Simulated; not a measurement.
BaB6:

```
CELL_PARAMETERS angstrom
4.26800 0.00000 0.00000
0.00000 4.26800 0.00000
0.00000 0.00000 4.26800
ATOMIC_POSITIONS crystal
Ba 0.00000 0.00000 0.00000
B 0.50000 0.50000 0.79300
B 0.50000 0.50000 0.20700
B 0.50000 0.79300 0.50000
B 0.79300 0.50000 0.50000
B 0.50000 0.20700 0.50000
B 0.20700 0.50000 0.50000
```

* Program: an electronic-structure code
* Task: relaxation of cell and atoms
* Functional: PBEsol
* Potentials or basis: built-in PAW
* Cutoff: 420 eV (not typed: the program's choice for these potentials)
* k mesh: 6 × 6 × 6
* Occupations: fermi-dirac, width 0.05 eV
* Spin: no spin polarisation

At the start: volume 11.11 Å³/atom.

Question: Where does the relaxation end?

Answer: It ends after 6 steps and the volume is 10.90 Å³/atom (-1.9 %); space group Pm-3m (No. 221, to 0.05 Å).

Step by step:
```csv
step,energy change (eV),largest force (eV/Å),volume (Å³)
1,0.0000,0.4161,77.75
2,-0.0232,0.1882,76.41
3,-0.0255,0.0432,76.17
4,-0.0256,0.0059,76.25
5,-0.0255,0.0003,76.28
6,-0.0237,0.0002,76.28
```

Final structure:
```xyz
7
Lattice="4.2411 0.0000 0.0000 0.0000 4.2411 0.0000 0.0000 0.0000 4.2411" Properties=species:S:1:pos:R:3 pbc="T T T"
Ba    0.0000    0.0000    0.0000
B     2.1206    2.1206    3.3736
B     2.1206    2.1206    0.8675
B     2.1206    3.3736    2.1206
B     3.3736    2.1206    2.1206
B     2.1206    0.8675    2.1206
B     0.8675    2.1206    2.1206
```

Caveat: the plane-wave basis is chosen anew once the cell has moved, so the energies of steps on either side of that aren't comparable; the PAW data sets come from PBE, with cores solved anew for the run's functional, which leaves a small shift of forces and pressure.

Cost: the PBEsol cell relaxation behind this (7 atoms in its input) took 4.5 s on 4 threads of Arm Neoverse V1, with a peak memory of 0.4 GiB. The command was `dft run input.yaml --threads 4 --pin off --max-ram 11264MiB --backend cpu --events-out ev --progress --plain --runs-dir out`. The host was shared with other jobs. The program was a development build.
